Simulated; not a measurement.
## BeH2O2, one structure, two calculations

Cell: a computed structure from the Materials Project (it need not be an observed phase), atoms as given.

Space group P2_12_12_1 (No. 19); a = 4.4652, b = 4.6113, c = 6.9585 Å.

| site | Wyckoff | site symmetry | x | y | z |
| --- | --- | --- | --- | --- | --- |
| Be | 4a | 1 | 0.9587 | 0.1932 | 0.8730 |
| H5 | 4a | 1 | 0.7257 | 0.5944 | 0.9226 |
| H9 | 4a | 1 | 0.6406 | 0.9126 | 0.7142 |
| O13 | 4a | 1 | 0.8250 | 0.6095 | 0.4451 |
| O17 | 4a | 1 | 0.8396 | 0.8973 | 0.7734 |

One atom of each set is listed.

First run. The numbers come from a DFT calculation (PBE, plane waves and PAW, scalar-relativistic, 420 eV cutoff, Γ-centred 6×5×4 k-points, Fermi–Dirac smearing 0.02 eV).

```csv
site,V_zz (10²¹ V/m²),η
Be,0.076,0.92
H5,3.57,0.05
H9,3.47,0.05
O13,9.92,0.50
O17,9.68,0.50
```

Second run. The same atoms and settings, except that the functional is r2SCAN and the cutoff is 500 eV.

(1) Given the first result, estimate the second.

Answers

(1) 

```json
{"site": "Be", "V_zz": "0.072", "η": "0.93", "change of V_zz": "0.00"}
{"site": "H5", "V_zz": "3.48", "η": "0.05", "change of V_zz": "-0.09"}
{"site": "H9", "V_zz": "3.37", "η": "0.05", "change of V_zz": "-0.10"}
{"site": "O13", "V_zz": "10.36", "η": "0.46", "change of V_zz": "+0.44"}
{"site": "O17", "V_zz": "10.13", "η": "0.45", "change of V_zz": "+0.45"}
```

The largest change of V_zz is on O17, from 9.68 to 10.13. In per cent, |V_zz| changes by -3 on H, +4 to +5 on O (all sites that start above 0.5).

For the first run: The largest force is 0.3 eV/Å, so the atoms aren't at the calculated equilibrium and relaxing them would move these values.

Cost: of two timed runs behind this (inputs of 20 atoms), the shorter took 36 s of wall time and the longer 76 s, on one thread of Arm Neoverse V2. Launch command: `dft run input.yaml --threads 1 --pin off --max-ram 2560MiB --backend cpu --events-out ev --progress --plain --runs-dir out`. The hosts were shared, so the times are rough. The program was a development build.
